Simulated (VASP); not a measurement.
# TlBr (Fm-3m) in VASP: a series of runs

The runs below take TlBr through single point, relaxation of cell and atoms, with PBE+D3(BJ).

Everything below comes from runs of VASP 6.6.1. Logs are shortened: lines on timing, memory, paths and dates and some standing lists are left out, and cuts for length are marked.

**1. The crystal as given**

The structure is cubic, space group Fm-3m (No. 225). The conventional cell has a = 6.778 Å, b = 6.778 Å, c = 6.778 Å, α = 90.00°, β = 90.00°, γ = 90.00°. Around Tl (site symmetry m-3m) lie 6 Br at 3.39 Å. Br (site symmetry m-3m) has 6 Tl at 3.39 Å as nearest neighbours.

The cell comes from a database or a generator and needn't be the stable form of this composition.

**2. Single point, PBE+D3(BJ)**

INCAR

```
SYSTEM = TlBr
PREC     = Accurate       ! precision mode
ENCUT    = 520            ! plane-wave cutoff, eV
EDIFF    = 1E-6           ! SCF threshold, eV
ISMEAR   = 0              ! smearing method
SIGMA    = 0.02           ! smearing width, eV
LREAL    = .FALSE.        ! projectors in reciprocal space
LASPH    = .TRUE.         ! aspherical terms in the spheres
NELM     = 100            ! most SCF steps
ALGO     = Fast           ! electronic algorithm
ISIF     = 2              ! what is computed and relaxed
LWAVE    = .FALSE.        ! write WAVECAR
LCHARG   = .FALSE.        ! write CHGCAR
GGA      = PE             ! functional
IVDW     = 12             ! dispersion correction
NBANDS   = 17             ! bands
```

KPOINTS

```
Automatic mesh
0
G
  8 8 8
  0 0 0
```

POSCAR

```
TlBr
1.0
    0.0000000000      3.3887568428      3.3887568428
    3.3887568428      0.0000000000      3.3887568428
    3.3887568428      3.3887568428      0.0000000000
Tl Br
1 1
Direct
    0.0000000000      0.0000000000      0.0000000000
    0.5000000000      0.5000000000      0.5000000000
```

Potentials or basis: VASP PAW PBE potentials, release 64 (Tl_d, Br).

The run is started by

```
$ cat potpaw_PBE.64/Tl_d/POTCAR potpaw_PBE.64/Br/POTCAR > POTCAR
$ mpirun -np 1 vasp_std > vasp.out
```

OUTCAR:

```text
SYSTEM = TlBr
   PREC = Accurate
   ENCUT = 520
   EDIFF = 1E-6
   ISMEAR = 0
   LREAL = .FALSE.
   LASPH = .TRUE.
   NELM = 100
   ISIF = 2
   GGA = PE
   IVDW = 12
 IVDW          = 12

 ion  position               nearest neighbor table
   1  0.000  0.000  0.000-   2 3.39   2 3.39   2 3.39   2 3.39   2 3.39   2 3.39
   2  0.500  0.500  0.500-   1 3.39   1 3.39   1 3.39   1 3.39   1 3.39   1 3.39

  LATTYP: Found a face centered cubic cell.
 ALAT       =     6.7775136856

  Lattice vectors:

 A1 = (   0.0000000000,   3.3887568428,   3.3887568428)
 A2 = (   3.3887568428,   0.0000000000,   3.3887568428)
 A3 = (   3.3887568428,   3.3887568428,   0.0000000000)

Analysis of symmetry for initial positions (statically):
=====================================================================
 Subroutine PRICEL returns:
 Original cell was already a primitive cell.

 Routine SETGRP: Setting up the symmetry group for a
 face centered cubic supercell.

 Subroutine GETGRP returns: Found 48 space group operations
 (whereof 48 operations were pure point group operations)
 out of a pool of 48 trial point group operations.

The static configuration has the point symmetry O_h .

Analysis of symmetry for dynamics (positions and initial velocities):
=====================================================================
 Subroutine PRICEL returns:
 Original cell was already a primitive cell.

 Routine SETGRP: Setting up the symmetry group for a
 face centered cubic supercell.

 Subroutine GETGRP returns: Found 48 space group operations
 (whereof 48 operations were pure point group operations)
 out of a pool of 48 trial point group operations.

The dynamic configuration has the point symmetry O_h .

 Subroutine INISYM returns: Found 48 space group operations
 (whereof 48 operations are pure point group operations),
 and found     1 'primitive' translations

----------------------------------------------------------------------------------------

                                     Primitive cell

  volume of cell :      77.8308

  direct lattice vectors                    reciprocal lattice vectors
     0.000000000  3.388756843  3.388756843    -0.147546733  0.147546733  0.147546733
     3.388756843  0.000000000  3.388756843     0.147546733 -0.147546733  0.147546733
     3.388756843  3.388756843  0.000000000     0.147546733  0.147546733 -0.147546733

  length of vectors
     4.792425887  4.792425887  4.792425887     0.255558437  0.255558437  0.255558437

  position of ions in fractional coordinates (direct lattice)
     0.000000000  0.000000000  0.000000000
     0.500000000  0.500000000  0.500000000

  ion indices of the primitive-cell ions
   primitive index   ion index
                 1           1
                 2           2

----------------------------------------------------------------------------------------

 KPOINTS: Automatic mesh

Automatic generation of k-mesh.
 Grid dimensions read from file:
 generate k-points for:    8    8    8

 Generating k-lattice:

  Cartesian coordinates                     Fractional coordinates (reciprocal lattice)
    -0.018443342  0.018443342  0.018443342     0.125000000  0.000000000  0.000000000
     0.018443342 -0.018443342  0.018443342     0.000000000  0.125000000  0.000000000
     0.018443342  0.018443342 -0.018443342     0.000000000  0.000000000  0.125000000

  Length of vectors
     0.031944805  0.031944805  0.031944805

  Shift w.r.t. Gamma in fractional coordinates (k-lattice)
     0.000000000  0.000000000  0.000000000

 Subroutine IBZKPT returns following result:
 ===========================================

 Found     29 irreducible k-points:

 Following reciprocal coordinates:
            Coordinates               Weight
  0.000000  0.000000  0.000000      1.000000
  0.125000  0.000000  0.000000      8.000000
  0.250000  0.000000  0.000000      8.000000
  0.375000  0.000000  0.000000      8.000000
  0.500000  0.000000  0.000000      4.000000
  0.125000  0.125000  0.000000      6.000000
[... 16 lines left out ...]
  0.500000  0.250000  0.125000     48.000000
 -0.375000  0.250000  0.125000     24.000000
 [... further k-points ...]
   k-points           NKPTS =     29   k-points in BZ     NKDIM =     29   number of bands    NBANDS=     17
   number of dos      NEDOS =    301   number of ions     NIONS =      2
   total plane-waves  NPLWV =  46656
   dimension x,y,z NGX =    36 NGY =   36 NGZ =   36
   dimension x,y,z NGXF=    72 NGYF=   72 NGZF=   72
   ions per type =               1   1
   NGX,Y,Z   is equivalent  to a cutoff of  12.49, 12.49, 12.49 a.u.
   NGXF,Y,Z  is equivalent  to a cutoff of  24.98, 24.98, 24.98 a.u.
 SYSTEM =  TlBr
   PREC   = accura    normal or accurate (medium, high low for compatibility)
   ISTART =      0    job   : 0-new  1-cont  2-samecut
   ICHARG =      2    charge: 1-file 2-atom 10-const
   ISPIN  =      1    spin polarized calculation?
   LNONCOLLINEAR =      F non collinear calculations
   LSORBIT =      F    spin-orbit coupling
   LASPH  =      T    aspherical Exc in radial PAW
   ENCUT  =  520.0 eV  38.22 Ry    6.18 a.u.   8.91  8.91  8.91*2*pi/ulx,y,z
   NELM   =    100;   NELMIN=  2; NELMDL= -5     # of ELM steps
   EDIFF  = 0.1E-05   stopping-criterion for ELM
   LREAL  =      F    real-space projection
   EDIFFG = 0.1E-04   stopping-criterion for IOM
   NSW    =      0    number of steps for IOM
   IBRION =     -1    ionic relax: 0-MD 1-quasi-New 2-CG
   NFREE  =      0    steps in history (QN), initial steepest desc. (CG)
   ISIF   =      2    stress and relaxation
   ISYM   =      2    0-nonsym 1-usesym 2-fastsym
   POTIM  = 0.5000    time-step for ionic-motion
   TEBEG  =    0.0;   TEEND  =   0.0 temperature during run
   PSTRESS=    0.0 pullay stress
   NELECT =      20.0000    total number of electrons
   NUPDOWN=      -1.0000    fix difference up-down
   EMIN   =  10.00;   EMAX   =-10.00  energy-range for DOS
   EFERMI =   0.00;   METHOD = LEGACY
   ISMEAR =     0;   SIGMA  =   0.02  broadening in eV -4-tet -1-fermi 0-gaus
   EFERMI_NEDOS =   21; number of points for ismear=-14 and -15
   IALGO  =     68    algorithm
   IMIX   =      4    mixing-type and parameters
     AMIX     =   0.40;   BMIX     =  1.00
     AMIX_MAG =   1.60;   BMIX_MAG =  1.00
  volume/ion in A,a.u.               =      38.92       262.61
  Fermi-wavevector in a.u.,A,eV,Ry     =   1.040801  1.966829 14.738742  1.083267
  Thomas-Fermi vector in A             =   2.175393
   LORBIT       =      0    0 simple, 1 ext, 2 COOP (PROOUT), +10 PAW based schemes
   GGA     = PE    functional components
   LHFCALC =     F    Hartree Fock is set to
   AEXX    =    0.0000 exact exchange contribution
   IVDW    =    12    specifies the selected vdW correction
   LEPSILON=     F    determine dielectric tensor
   LRPA    =     F    only Hartree local field effects (RPA)
 non-spin polarized calculation
 RMM-DIIS sequential band-by-band and
 Gauss-broadening in eV      SIGMA  =   0.02
  energy-cutoff  :      520.00
  volume of cell :       77.83
 maximum number of plane-waves:      2120
   NGX = 17   NGY = 17   NGZ = 17

 number of electron      20.0000007 magnetization

 Free energy of the ion-electron system (eV)
  ---------------------------------------------------
  ext. energy  EPLUGINS =         0.00000000
  ---------------------------------------------------
  free energy    TOTEN  =        -5.63657126 eV

  energy without entropy =       -5.63657126  energy(sigma->0) =       -5.63657126

 E-fermi :   1.0345     XC(G=0):  -7.8434

 val. band max:        0.9220089747   @ k =   0.5000   0.0000   0.0000
 cond. band min:       3.2351889663   @ k =   0.5000   0.0000   0.0000
 fundamental gap:      2.3131799916
 Fermi energy:         1.0345037456

 k-point     1 :       0.0000    0.0000    0.0000
  band No.  band energies     occupation
      1     -12.6168      2.00000
      2      -9.0038      2.00000
      3      -9.0038      2.00000
      4      -9.0038      2.00000
      5      -8.9938      2.00000
      6      -8.9938      2.00000
[... 9 lines left out ...]
     16       9.1646      0.00000
     17       9.4033      0.00000

 k-point     2 :       0.1250    0.0000    0.0000
  band No.  band energies     occupation
      1     -12.5982      2.00000
      2      -9.0036      2.00000
      3      -9.0025      2.00000
      4      -9.0025      2.00000
      5      -8.9952      2.00000
      6      -8.9952      2.00000
[... 9 lines left out ...]
     16       9.4345      0.00000
     17      10.4732      0.00000

 k-point     3 :       0.2500    0.0000    0.0000
  band No.  band energies     occupation
      1     -12.5527      2.00000
      2      -9.0086      2.00000
      3      -9.0086      2.00000
      4      -9.0033      2.00000
      5      -8.9892      2.00000
      6      -8.9892      2.00000
[... 9 lines left out ...]
     16      10.1025      0.00000
     17      12.0886      0.00000

 k-point     4 :       0.3750    0.0000    0.0000
  band No.  band energies     occupation
      1     -12.5062      2.00000
      2      -9.0172      2.00000
      3      -9.0172      2.00000
      4      -9.0034      2.00000
      5      -8.9807      2.00000
      6      -8.9807      2.00000
[... 9 lines left out ...]
     16      11.0931      0.00000
     17      12.3575      0.00000
[... 343 lines left out ...]
      1     -12.5300      2.00000
      2      -9.0061      2.00000
      3      -9.0015      2.00000
      4      -8.9984      2.00000
      5      -8.9878      2.00000
      6      -8.9765      2.00000
[... 9 lines left out ...]
     16      11.0683      0.00000
     17      11.7691      0.00000

 k-point    23 :       0.5000    0.2500    0.1250
  band No.  band energies     occupation
      1     -12.5001      2.00000
      2      -9.0073      2.00000
      3      -9.0014      2.00000
      4      -8.9954      2.00000
      5      -8.9803      2.00000
      6      -8.9671      2.00000
[... 9 lines left out ...]
     16      11.6527      0.00000
     17      12.3503      0.00000

 k-point    24 :      -0.3750    0.2500    0.1250
  band No.  band energies     occupation
      1     -12.4877      2.00000
      2      -9.0099      2.00000
      3      -8.9973      2.00000
      4      -8.9964      2.00000
      5      -8.9762      2.00000
      6      -8.9637      2.00000
[... 9 lines left out ...]
     16      12.2612      0.00000
     17      12.4516      0.00000

 [... further k-points ...]

------------------------ aborting loop because EDIFF is reached ----------------------------------------

 Edisp (eV)   -0.48325

 E8    (eV) :    -0.2287

  FORCE on cell =-STRESS in cart. coord.  units (eV):
  Direction    XX          YY          ZZ          XY          YZ          ZX
  --------------------------------------------------------------------------------------
  -------------------------------------------------------------------------------------
  Total      -0.02015    -0.02015    -0.02015     0.00000    -0.00000    -0.00000
  in kB      -0.41475    -0.41475    -0.41475     0.00000    -0.00000    -0.00000
  external pressure =       -0.41 kB  Pullay stress =        0.00 kB

 VOLUME and BASIS-vectors are now :
 -----------------------------------------------------------------------------
  energy-cutoff  :      520.00
  volume of cell :       77.83
      direct lattice vectors                 reciprocal lattice vectors
     0.000000000  3.388756843  3.388756843    -0.147546733  0.147546733  0.147546733
     3.388756843  0.000000000  3.388756843     0.147546733 -0.147546733  0.147546733
     3.388756843  3.388756843  0.000000000     0.147546733  0.147546733 -0.147546733

 POSITION                                       TOTAL-FORCE (eV/Angst)
 -----------------------------------------------------------------------------------
      0.00000      0.00000      0.00000         0.000000      0.000000     -0.000000
      3.38876      3.38876      3.38876        -0.000000      0.000000      0.000000
 -----------------------------------------------------------------------------------
    total drift:                                0.000000      0.000000      0.000000

  FREE ENERGIE OF THE ION-ELECTRON SYSTEM (eV)
  ---------------------------------------------------
  free  energy   TOTEN  =        -6.1198178595 eV

  energy  without entropy=       -6.1198178595  energy(sigma->0) =       -6.11981786
```

It took 22 s on 1 thread of Intel Xeon Platinum 8488C (Sapphire Rapids), shared host; peak memory 0.23 GiB.

What came out:

- Free energy: -6.1198 eV
- Pressure: 0.0 GPa
- Band gap on the k mesh: 2.31 eV, direct
- Dispersion energy per atom: -0.242 eV

Levels at points of the mesh, in eV from the valence-band top:
```
           k point  band 6  band 7  band 8  band 9  band 10  band 11  band 12  band 13  band 14  band 15
(0.00, 0.00, 0.00)   -9.92   -4.09   -1.41   -1.41    -1.41     6.12     6.12     6.12     8.24     8.24
(0.50, 0.00, 0.00)   -9.90   -4.90   -1.27   -1.27     0.00     2.31     4.24     4.24     8.93    10.74
(0.50, 0.50, 0.00)   -9.83   -3.80   -2.66   -1.89    -1.89     5.16     5.86     5.86     6.05    10.52
```

Caveat: spin-orbit coupling is left out, which as a rule narrows the gap of such compounds by several tenths of an eV. PBE gaps usually lie below the measured ones, often by a third to a half.

**3. Relaxation of cell and atoms, PBE+D3(BJ)**

This run uses another cell than the first one, of 37.33 Å³/atom, 0.959 times its volume.

INCAR

```
PREC     = Accurate       # precision mode
ENCUT    = 600            # plane-wave cutoff, eV
EDIFF    = 1E-6           # SCF threshold, eV
ISMEAR   = 0              # smearing method
SIGMA    = 0.02           # smearing width, eV
LREAL    = False          # projectors in reciprocal space
LASPH    = True           # aspherical terms in the spheres
NELM     = 100            # most SCF steps
ALGO     = Fast           # electronic algorithm
ISIF     = 3              # what is computed and relaxed
LWAVE    = False          # write WAVECAR
LCHARG   = False          # write CHGCAR
GGA      = PE             # functional
IVDW     = 12             # dispersion correction
IBRION   = 2              # ionic algorithm
NSW      = 100            # ionic steps
EDIFFG   = -0.005         # ionic threshold
```

KPOINTS

```
regular mesh
0
Gamma
  8 8 8
```

POSCAR

```
TlBr
1.0
    0.0000000000      3.3420417635      3.3420417635
    3.3420417635      0.0000000000      3.3420417635
    3.3420417635      3.3420417635      0.0000000000
Tl Br
1 1
Direct
    0.0000000000      0.0000000000      0.0000000000
    0.5000000000      0.5000000000      0.5000000000
```

Potentials or basis: VASP PAW PBE potentials, release 64 (Tl_d, Br).

The run is started by

```
$ cat potpaw_PBE.64/Tl_d/POTCAR potpaw_PBE.64/Br/POTCAR > POTCAR
$ mpirun -np 1 vasp_std > vasp.out
```

Wall time 76 s (1 thread of Intel Xeon Platinum 8488C (Sapphire Rapids), shared host); peak memory 0.27 GiB.

It converged, with:

| Property | Result |
| --- | --- |
| Free energy | -6.1194 eV |
| Relaxed volume | 38.89 Å³/atom |
| Relaxed cell | a = 4.792 Å, b = 4.792 Å, c = 4.792 Å, α = 60.00°, β = 60.00°, γ = 60.00° |
| Space group after relaxing (to 0.05 Å) | Fm-3m (No. 225) |
| Energy gained by relaxing | 9.9 meV/atom |
| Ionic steps | 7 |
| Pressure after relaxing | 0.0 GPa |
| Band gap on the k mesh | 2.31 eV, direct |
| Dispersion energy per atom | -0.242 eV |

The path:
```
step  energy change (eV)  largest force (eV/Å)  pressure (GPa)  volume (Å³)
   1              0.0000                0.0000            1.30        74.66
   2             -0.0198                0.0000           -0.13        77.98
   3             -0.0198                0.0000           -0.03        77.85
   4             -0.0198                0.0000            0.02        77.78
   5             -0.0198                0.0000            0.03        77.78
   6             -0.0198                0.0000            0.03        77.79
   7             -0.0198                0.0000            0.02        77.79
```

Final structure:
```yaml
crystal:
  lattice:
    - [0.00000, 3.38814, 3.38814]
    - [3.38814, 0.00000, 3.38814]
    - [3.38814, 3.38814, 0.00000]
  atoms:
    - { symbol: Tl, position: [0.00000, 0.00000, 0.00000] }
    - { symbol: Br, position: [0.50000, 0.50000, 0.50000] }
```

Levels at points of the mesh, in eV from the valence-band top:
| k point | band 8 | band 9 | band 10 | band 11 | band 12 | band 13 |
| --- | --- | --- | --- | --- | --- | --- |
| (0.00, 0.00, 0.00) | -1.41 | -1.41 | -1.41 | 6.12 | 6.12 | 6.12 |
| (0.50, 0.00, 0.00) | -1.28 | -1.28 | 0.00 | 2.31 | 4.24 | 4.24 |
| (0.50, 0.50, 0.00) | -2.66 | -1.90 | -1.90 | 5.16 | 5.87 | 5.87 |

Caveat: spin-orbit coupling is left out, which as a rule narrows the gap of such compounds by several tenths of an eV.
